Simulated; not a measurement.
CaB₂H₈, one structure, two calculations

Cell: a Materials Project structure (computed, not necessarily an observed phase).

```
Ca B H
1.0
     6.99263    0.00000    0.00000
     0.00000    6.99263    0.00000
     0.00000    0.00000    4.35050
Ca B H
2 4 16
Direct
  0.50000 0.00000 0.24711
  0.00000 0.50000 0.75289
  0.20006 0.31488 0.25281
  0.79994 0.68512 0.25281
  0.31488 0.79994 0.74719
  0.68512 0.20006 0.74719
  0.37446 0.30242 0.24003
  0.62554 0.69758 0.24003
  0.30242 0.62554 0.75997
  0.69758 0.37446 0.75997
  0.13801 0.23830 0.48510
  0.86199 0.76170 0.48510
  0.23830 0.86199 0.51490
  0.76170 0.13801 0.51490
  0.17083 0.48840 0.25456
  0.82917 0.51160 0.25456
  0.48840 0.82917 0.74544
  0.51160 0.17083 0.74544
  0.12506 0.23764 0.03106
  0.87494 0.76236 0.03106
  0.23764 0.87494 0.96894
  0.76236 0.12506 0.96894
```

Atom numbers follow the list; atoms alike are taken as one site, whose name carries the number of the first.

First run. Level of theory: DFT, PBE, plane waves and PAW, scalar-relativistic, 420 eV cutoff, Γ-centred 4×4×7 k-points, Fermi–Dirac smearing 0.02 eV.

| site | atom | V_zz (10²¹ V/m²) | η |
| --- | --- | --- | --- |
| Ca | 1 | 1.28 | 0.04 |
| B | 3 | 0.21 | 0.30 |
| H7 | 7 | 1.85 | 0.11 |
| H11 | 11 | 1.76 | 0.14 |
| H15 | 15 | 1.67 | 0.15 |
| H19 | 19 | 1.76 | 0.14 |

Second run. The same atoms and settings, except that the functional is r2SCAN and the cutoff is 500 eV.

Q: Given the first result, estimate the second.

A: 

```tsv
site	atom	V_zz	η	change of V_zz
Ca	1	1.33	0.07	+0.05
B	3	0.20	0.21	-0.01
H7	7	1.85	0.11	0.00
H11	11	1.76	0.15	0.00
H15	15	1.67	0.16	0.00
H19	19	1.76	0.15	0.00
```

The largest change of V_zz is on Ca, from 1.28 to 1.33. In per cent, |V_zz| changes by +4 on Ca, 0 on H (all sites that start above 0.5).

The lattice is static: at room temperature BH₄ may turn and average the couplings of its hydrogen.

Of two timed runs behind this (inputs of 22 atoms), the shorter took 29 s of wall time and the longer 52 s, on one thread of Arm Neoverse V1 or Arm Neoverse V2. Launch command: `dft run input.yaml --threads 1 --pin off --max-ram 2560MiB --backend cpu --events-out ev --progress --plain --runs-dir out`. The hosts were shared, so the times are rough. The program was a development build.
